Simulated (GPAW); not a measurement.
HfN:

```
Hf N
1.0
     0.00000    2.25600    2.25600
     2.25600    0.00000    2.25600
     2.25600    2.25600    0.00000
Hf N
1 1
Cartesian
  0.0000 0.0000 0.0000
  2.2560 2.2560 2.2560
```

| Property | Result |
| --- | --- |
| Program | GPAW 26.7.0 |
| Task | relaxation of cell and atoms |
| Functional | PBEsol |
| Dispersion | D3(BJ)+ATM |
| Potentials or basis | PAW data sets generated in the run's folder for this functional |
| Cutoff | 800 eV |
| Basis | pw |
| k mesh | 10 × 10 × 10 |
| Occupations | fermi-dirac, width 0.05 eV |
| Spin | no spin polarisation |

At the start: pressure -6.1 GPa; volume 11.48 Å³/atom.

Task: How do energy, volume and symmetry change on relaxing?

Result: Over 3 steps the energy falls by 3.7 meV/atom and the volume is 11.24 Å³/atom (-2.1 %); space group Fm-3m (No. 225, to 0.05 Å).

The path:
| step | energy change (eV) | largest force (eV/Å) | pressure (GPa) | volume (Å³) |
| --- | --- | --- | --- | --- |
| 1 | 0.0000 | 0.0000 | -6.08 | 22.96 |
| 2 | -0.0056 | 0.0000 | -3.44 | 22.75 |
| 3 | -0.0074 | 0.0000 | 0.09 | 22.48 |

Final structure:
```cif
data_structure
_symmetry_space_group_name_H-M 'P 1'
_symmetry_Int_Tables_number 1
_cell_length_a 3.1679
_cell_length_b 3.1679
_cell_length_c 3.1679
_cell_angle_alpha 60.000
_cell_angle_beta 60.000
_cell_angle_gamma 60.000
_cell_volume 22.48
loop_
_atom_site_label
_atom_site_type_symbol
_atom_site_fract_x
_atom_site_fract_y
_atom_site_fract_z
_atom_site_occupancy
Hf1 Hf 0.00000 0.00000 0.00000 1
N1 N 0.50000 0.50000 0.50000 1
```

Caveat: the real-space grid changes only in steps as the cell moves; pairwise dispersion overbinds metals, which lowers pressure and volume.

Timing: the GPAW run behind this (2 atoms in its input) took 78 s on one thread of AMD EPYC 7R43 (Zen 3). The host was shared with other jobs, which can slow a run.
